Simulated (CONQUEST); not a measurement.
Crystal: Cs.

```xyz
2
Lattice="5.5838 0.0000 0.0000 0.0000 5.5838 0.0000 0.0000 0.0000 7.8967" Properties=species:S:1:pos:R:3 pbc="T T T"
Cs    0.0000    0.0000    0.0000
Cs    2.7919    2.7919    3.9483
```

This isn't the form of Cs at room conditions, which is bcc.

```yaml
Program: CONQUEST 1.3
Task: single point
Functional: PBE
Potentials_or_basis: PseudoDojo NC PBE, DZP, grid cutoff 120 Ha
k_mesh: 5 × 5 × 4
Occupations: fermi-dirac, width 0.05 eV
Spin: no spin polarisation
```

On this cell: pressure -0.1 GPa; largest force zero by symmetry; band gap on the k mesh none (metal or under the smearing width).

The same run follows on a disturbed copy (atoms of the box moved at random, drawn with an rms of 0.05 Å):

```xyz
2
Lattice="5.5838 0.0000 0.0000 0.0000 5.5838 0.0000 0.0000 0.0000 7.8967" Properties=species:S:1:pos:R:3 pbc="T T T"
Cs    0.0106   -0.0255   -0.0477
Cs    2.7818    2.8366    3.9583
```

Problem. What does the disturbed cell give?

Solution. The energy (extrapolated to zero smearing) moves by +0.4 meV/atom; pressure -0.1 GPa; largest force 0.018 eV/Å; band gap on the k mesh none (metal or under the smearing width).

Forces in eV/Å, atoms in the order of the input:
```
Cs  -0.002  0.009  0.015
Cs   0.002 -0.009 -0.015
```

Caveats: the box holds several primitive cells, so bands are folded and the points are those of the box's own zone; the basis of atomic orbitals isn't converged, which shifts pressures, moduli and gaps.

Cost: of two timed runs behind this (PBE single point), the shorter took 48 s of wall time and the longer 54 s, on one thread of Intel Xeon Platinum 8488C (Sapphire Rapids). Launch command: `Conquest`. The hosts were shared, so the times are rough.
